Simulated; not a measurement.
Crystal: CrBr2.

```
Br Cr
1.0
     3.74467   -1.83106    0.00000
     3.74467    1.83106    0.00000
    -0.72685    0.00000    6.46595
Br Cr
2 1
Direct
  0.35423 0.35423 0.76677
  0.64577 0.64577 0.23323
  0.00000 0.00000 0.00000
```

The cell is a database's computed one.

Base run:

```yaml
Program: an electronic-structure code
Functional: PBEsol
Potentials_or_basis: all-electron LAPW, scalar-relativistic
Cutoff: 250 eV
Density_cutoff: 999 eV
Basis_error_allowed: 0.002 eV/atom
k_mesh: 8 × 8 × 4
Occupations: fermi-dirac, width 0.05 eV
Spin: collinear spin, ferromagnetic start
Starting_moments: "[0.0, 0.0, 3.0] μB"
```

Its results: band gap on the k mesh 0.43 eV, indirect (least direct gap 0.64 eV); pressure -2.4 GPa; net moment 4.00 μB per cell; site moments Br -0.02; Cr +3.69 μB; largest force 0.396 eV/Å.

**Question.** The run is repeated on the same cell with these changes: functional from PBEsol to LDA. What comes out?

**Answer.** Band gap on the k mesh 0.28 eV, indirect (least direct gap 0.50 eV); pressure -4.2 GPa; net moment 4.00 μB per cell; site moments Br -0.01; Cr +3.67 μB; largest force 0.579 eV/Å.

LDA binds more tightly than PBEsol, so the same cell stands under less pressure.

Caveats: this functional lacks dispersion, which binds the layers, so the pressure and a relaxed spacing across them are unreliable (some runs).

A k mesh can miss the band edges.

Not every run made on this cell is shown here.

Wall time of the runs with 3 atoms in the input: LDA band structure, 39 s; PBEsol band structure, 42 s. They ran on 4 threads of Arm Neoverse V1. Launch command: `dft run input.yaml --threads 4 --pin off --max-ram 12288MiB --backend cpu --events-out ev --progress --plain --runs-dir out`. This isn't a like-for-like benchmark. The hosts were shared, and the program was a development build.
